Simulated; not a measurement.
A run of the program is set up as follows.

The input input.yaml:

```yaml
crystal:
  lattice:
    - [-2.236154, 2.236154, 5.067373]
    - [2.236154, -2.236154, 5.067373]
    - [2.236154, 2.236154, -5.067373]
  atoms:
    - { symbol: Ir, position: [0.347716, 0.347716, 0.0], spin: 0.6 }
    - { symbol: Eu, position: [0.000351, 0.000351, 0.0], spin: 7.0 }
    - { symbol: Ge, position: [0.584381, 0.584381, 0.0] }
    - { symbol: Ge, position: [0.745076, 0.245076, 0.5] }
    - { symbol: Ge, position: [0.245076, 0.745076, 0.5] }
hamiltonian:
  xc: pbe
  pseudopotentials: { kind: paw }
magnetization:
  spin_polarized: true
kpoints:
  mp_grid: { grid: [8, 8, 8] }
scf:
  occupations: { method: fermi_dirac, width: 0.05 }
output:
  forces: true
  stress: true
  eigenvalues: true
  write_density: true
  write_potential: true
  elf: true
  volumetric_format: npy
relax:
  f_tol: 0.01
  max_steps: 40
  cell: { stress_tol: 0.05, p_target: 20.0 }
```

Potentials or basis: built-in PAW.

The run is started by

```sh
$ dft run input.yaml --threads 2 --pin off --max-ram 5632MiB --backend cpu --events-out ev --progress --plain --runs-dir out
```

(1) What does it give for the relaxed cell?

(2) Estimate the band gap on the k mesh.

(3) What does it give for the space group after relaxing (to 0.05 Å)?

## Answers

(1) a = 5.705 Å, b = 5.705 Å, c = 5.705 Å, α = 136.61°, β = 136.61°, γ = 63.04°.

(2) none (metal or under the smearing width).

(3) I4mm (No. 107).

Caveat: without U or exact exchange the f levels are misplaced, which can close gaps and shift moments and volumes.

The PBE cell relaxation behind this (5 atoms in its input) took 4.7 min of wall time on 2 threads of Arm Neoverse V2, with a peak memory of 0.72 GiB. The host was shared, so the time is rough. The program was a development build.
